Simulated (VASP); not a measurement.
Set up this calculation in VASP 6.6.1, as the native input.

* Task: single point
* Functional: PBE
* Potentials or basis: VASP PAW PBE potentials, release 64 (Ca_sv, Se)
* Cutoff: 520 eV
* k mesh: 6 × 6 × 6
* Occupations: gaussian, width 0.02 eV
* Spin: no spin polarisation
* Dipole correction: no
* Further INCAR settings: ALGO = Normal; EDIFF = 1e-06; NBANDS = 15

The structure of CaSe lies in POSCAR:

```
CaSe
1.0
    0.0000000000      3.3031350000      3.3031350000
    3.3691350000     -0.0660000000      3.3691350000
    3.3031350000      3.3031350000      0.0000000000
Ca Se
1 1
Direct
    0.0052486388     -0.0157459164      0.0052486388
    0.7447513612      0.7657459164      0.7447513612
```

The cell comes from a database or a generator and needn't be the stable form of this composition.

The cell isn't the ideal one: strained and moved within a subgroup.

These files were run (other wordings do the same):

INCAR

```
PREC     = Accurate       # precision mode
ENCUT    = 520            # plane-wave cutoff, eV
EDIFF    = 1E-6           # SCF threshold, eV
ISMEAR   = 0              # smearing method
SIGMA    = 0.02           # smearing width, eV
LREAL    = F              # projectors in reciprocal space
LASPH    = T              # aspherical terms in the spheres
NELM     = 100            # most SCF steps
ALGO     = Normal         # electronic algorithm
ISIF     = 2              # what is computed and relaxed
LWAVE    = F              # write WAVECAR
LCHARG   = T              # write CHGCAR
GGA      = PE             # functional
LELF     = T              # ELF
LVHAR    = T            
NBANDS   = 15             # bands
```

KPOINTS

```
regular mesh
0
Gamma
  6 6 6
```

Potentials or basis: VASP PAW PBE potentials, release 64 (Ca_sv, Se).

The run is started by

```sh
$ cat potpaw_PBE.64/Ca_sv/POTCAR potpaw_PBE.64/Se/POTCAR > POTCAR
$ mpirun -np 1 vasp_std > vasp.out
```

It gave:

The pressure is -0.7 GPa and the largest force is 0.431 eV/Å. The band gap on the k mesh is 3.02 eV, indirect (least direct gap 3.05 eV).

Wall time 37 s on 1 thread of Intel(R) Xeon(R) Platinum 8559C (Emerald Rapids) (shared host), peak memory 0.21 GiB.
